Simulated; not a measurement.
Crystal: InTe.

```
Te In
1.0
     0.00000    3.08000    3.08000
     3.08000    0.00000    3.08000
     3.08000    3.08000    0.00000
Te In
1 1
Direct
  0.50000 0.50000 0.50000
  0.00000 0.00000 0.00000
```

| Property | Result |
| --- | --- |
| Program | unnamed code |
| Task | relaxation of cell and atoms |
| Functional | revPBE |
| Potentials or basis | all-electron LAPW, scalar-relativistic |
| Basis error allowed | 0.001 eV/atom |
| k mesh | 8 × 8 × 8 |
| Occupations | fermi-dirac, width 0.05 eV |
| Spin | no spin polarisation |

At the start: volume 29.22 Å³/atom.

Question: Where does the relaxation end?

Answer: Over 5 steps the energy falls by 34.4 meV/atom and the volume is 32.07 Å³/atom (+9.8 %); space group Fm-3m (No. 225, to 0.05 Å).

The path:
```
step  energy change (eV)  largest force (eV/Å)  volume (Å³)
   1              0.0000                0.0000        58.44
   2             -0.0647                0.0000        65.74
   3             -0.0686                0.0000        64.44
   4             -0.0688                0.0000        64.15
   5             -0.0688                0.0000        64.15
```

Final structure:
```cif
data_structure
_symmetry_space_group_name_H-M 'P 1'
_symmetry_Int_Tables_number 1
_cell_length_a 4.4933
_cell_length_b 4.4933
_cell_length_c 4.4933
_cell_angle_alpha 60.000
_cell_angle_beta 60.000
_cell_angle_gamma 60.000
_cell_volume 64.15
loop_
_atom_site_label
_atom_site_type_symbol
_atom_site_fract_x
_atom_site_fract_y
_atom_site_fract_z
_atom_site_occupancy
Te1 Te 0.50000 0.50000 0.50000 1
In1 In 0.00000 0.00000 0.00000 1
```

Time and hardware: the revPBE cell relaxation behind this (2 atoms in its input) took 36 s on one thread of Arm Neoverse V1, with a peak memory of 0.34 GiB. Launch command: `dft run input.yaml --threads 1 --pin off --max-ram 3072MiB --backend cpu --events-out ev --progress --plain --runs-dir out`. The host was shared with other jobs. The program was a development build.
